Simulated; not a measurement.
Runs of the program on Ta2O5. It takes space group I4/mmm (No. 139, tetragonal). The conventional cell has a = 5.303 Å, b = 5.303 Å, c = 9.587 Å, α = 90.00°, β = 90.00°, γ = 90.00°. Ta (site symmetry 4mm) has 5 O at 1.90 to 1.94 Å as nearest neighbours. O (site symmetry 2/m) is surrounded by 2 Ta at 1.94 Å. O (site symmetry 4/mmm) is surrounded by 2 Ta at 1.90 Å. The cell comes from a database or a generator and needn't be the stable form of this composition.

```csv
cell,target pressure (GPa),gap on the mesh (eV),pressure (GPa)
relaxed to 20 GPa,20,1.99,20.0
relaxed to 10 GPa,10,(a),10.0
relaxed to 2 GPa,2,1.67,2.0
relaxed,0,1.64,0.0
relaxed to 30 GPa,30,0.21,30.0
relaxed to 5 GPa,5,(b),5.0
```

Alike in all rows: task relaxation of cell and atoms; level PBEsol; potentials or basis built-in PAW; no spin polarisation; k mesh 7 × 7 × 7; cutoff (eV) 420; smearing fermi-dirac 0.05 eV.

Q: Estimate the missing entries.

A: (a) 1.84; (b) 1.73.

Caveats: odd divisions of the mesh miss points on the zone boundary, where band edges often lie, so the gap on the mesh can be too wide; the plane-wave basis is chosen anew once the cell has moved, so the energies of steps on either side of that aren't comparable; spin-orbit coupling is left out, which moves the levels of the heavy elements; the PAW data sets come from PBE, with cores solved anew for the run's functional, which leaves a small shift of forces and pressure.

A k mesh can miss the band edges, and the runs leave out spin-orbit coupling on Ta.

Run times: 6 timed runs behind this (PBEsol cell relaxation; inputs of 7 atoms) took 33 to 71 s of wall time each (median 38 s), on 4 threads of Arm Neoverse N1. Launch command: `dft run input.yaml --threads 4 --pin off --max-ram 11264MiB --backend cpu --events-out ev --progress --plain --runs-dir out`. The hosts were shared with other jobs. The program was a development build.
